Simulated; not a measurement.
# LaNbO4: the cost of one run

Computed with an electronic-structure code (DFT PBE, scalar-relativistic, plane waves, PAW, unless a step's input says otherwise).

2 further runs of the same task are left out: 2 that didn't finish.

### Step 1. The starting structure

It takes space group I4_1/a (No. 88, tetragonal). Conventional cell: a = 5.432 Å, b = 5.432 Å, c = 11.740 Å, α = 90.00°, β = 90.00°, γ = 90.00°. La (site symmetry -4) has 8 O at 2.52 to 2.53 Å as nearest neighbours. Nb (site symmetry -4) has 4 O at 1.87 to 1.88 Å as nearest neighbours. O (site symmetry 1) has 1 Nb at 1.87 Å and 2 La at 2.52 to 2.53 Å as nearest neighbours.

Coordinates:

```cif
data_structure
_symmetry_space_group_name_H-M 'I4_1/a:1'
_symmetry_Int_Tables_number 88
_cell_length_a 5.4323
_cell_length_b 5.4323
_cell_length_c 11.7398
_cell_angle_alpha 90.000
_cell_angle_beta 90.000
_cell_angle_gamma 90.000
_cell_volume 346.44
loop_
_atom_site_label
_atom_site_type_symbol
_atom_site_symmetry_multiplicity
_atom_site_Wyckoff_symbol
_atom_site_fract_x
_atom_site_fract_y
_atom_site_fract_z
_atom_site_occupancy
La1 La 4 b 0.00000 0.00000 0.50000 1
Nb1 Nb 4 a 0.50000 0.50000 0.50000 1
O1 O 16 f 0.25435 0.34207 0.58478 1
```

An earlier run at PBE left this cell at 14.435 Å³/atom and 0.00 GPa (6×6×6 mesh).

The changes: atom 3 (Nb) moved 0.2 Å along x; atom 8 (O) moved 0.08 Å along x; strain e3 = -0.01, atoms carried along; strain e3 = +0.03, atoms carried along; all atoms moved at random (σ = 0.06 Å), cell strained at random (1 %).

### Step 2. Atom 3 (Nb) moved 0.2 Å along x

input.yaml

```yaml
crystal:
  lattice:
    - [3.8374560232, -5.869884891, -0.132213634]
    - [3.8374560232, 5.869884891, -0.132213634]
    - [-3.7021523503, 0.0, 3.9724867364]
  atoms:
    - { symbol: La, position: [0.6250373608, 0.3749626392, 0.75] }
    - { symbol: La, position: [0.3749626392, 0.6250373608, 0.25] }
    - { symbol: Nb, position: [0.1517044329, 0.9021423873, 0.7517921479] }
    - { symbol: Nb, position: [0.8752189772, 0.1247810228, 0.25] }
    - { symbol: O, position: [0.367853745, 0.9479973419, 0.6622007214] }
    - { symbol: O, position: [0.0520026581, 0.632146255, 0.8377992786] }
    - { symbol: O, position: [0.632146255, 0.0520026581, 0.3377992786] }
    - { symbol: O, position: [0.9479973419, 0.367853745, 0.1622007214] }
    - { symbol: O, position: [0.2856598023, 0.205809337, 0.1540922269] }
    - { symbol: O, position: [0.794190663, 0.7143401977, 0.3459077731] }
    - { symbol: O, position: [0.7143401977, 0.794190663, 0.8459077731] }
    - { symbol: O, position: [0.205809337, 0.2856598023, 0.6540922269] }
basis:
  ecutwfc: 420
  ecutrho_ratio: 4
kpoints:
  mp_grid: { grid: [6, 6, 6] }
hamiltonian:
  xc: pbe
scf:
  occupations: { method: gaussian, width: 0.05 }
output:
  forces: true
  stress: true
  eigenvalues: true
  write_density: true
  write_potential: true
  elf: true
  volumetric_format: npy
```

The run is started by

```bash
$ dft run input.yaml --threads 4 --pin off --max-ram 8192MiB --backend cpu --events-out ev --progress --plain --runs-dir out
```

**Question.** How long does this run take on 4 threads of Arm Neoverse V1, shared host, and how much memory does it need?

About 54 s, with a peak of 1.1 GiB.
